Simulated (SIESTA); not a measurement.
**TaP under changes of volume**

One of the cells (16.071 Å³/atom); the others are scaled copies at fixed shape and fractional positions:

```
Ta P
1.0
    -1.67351    1.67351    5.73845
     1.67351   -1.67351    5.73845
     1.67351    1.67351   -5.73845
Ta P
2 2
Direct
  0.74958 0.74958 0.00000
  0.49958 0.99958 0.50000
  0.16642 0.16642 0.00000
  0.91642 0.41642 0.50000
```

The cell is a database's computed one.

| Property | Result |
| --- | --- |
| Program | SIESTA 5.4.2 |
| Functional | PBE |
| Potentials or basis | PseudoDojo 0.4 standard (PBE files) |
| Basis | DZP (energy shift 0.003 Ry; two zetas on semicore shells) |
| Grid cutoff | 800 Ry |
| Energy shift | 0.003 Ry |
| k mesh | 11 × 11 × 11 |
| Occupations | fermi-dirac, width 0.05 eV |
| Spin | no spin polarisation |

```tsv
volume (Å³/atom)	energy over the lowest point (meV/atom)	pressure (GPa)	largest force (eV/Å)
14.811	?	?	?
15.126	29.94	12.4	0.037
15.441	10.72	7.3	0.027
16.071	0.00	-1.5	0.012
16.386	6.75	-5.3	0.005
16.702	20.49	-8.6	0.002
```

Q: What does the run at 14.811 Å³/atom give?

A: Energy over the lowest point 59.76 meV/atom; pressure 18.1 GPa; largest force 0.046 eV/Å.

Worked out: A Birch-Murnaghan fit of order 3 (a polynomial in V^(-2/3)) to the other rows has its minimum at 15.95 Å³/atom with B0 = V·E''(V) = 208 GPa and B' = 4.3 at fixed shape and positions, which overstates the stiffness. It gives 59.81 meV/atom at 14.811 Å³/atom, against the run's 59.76, and -dE/dV = 18.1 GPa, against 18.1.

Energies are extrapolated to zero smearing.

Caveats: short orbitals over semicore shells can move pressures by several GPa; the basis of atomic orbitals isn't converged, which shifts pressures, moduli and gaps.

Cost: 6 timed runs behind this (PBE single point; inputs of 4 atoms) took 3.3 to 3.8 min of wall time each (median 3.5 min), on one thread of Arm Neoverse V2. Launch command of the longest: `siesta < TaP.fdf > TaP.out 2>&1`. The hosts were shared, so the times are rough.
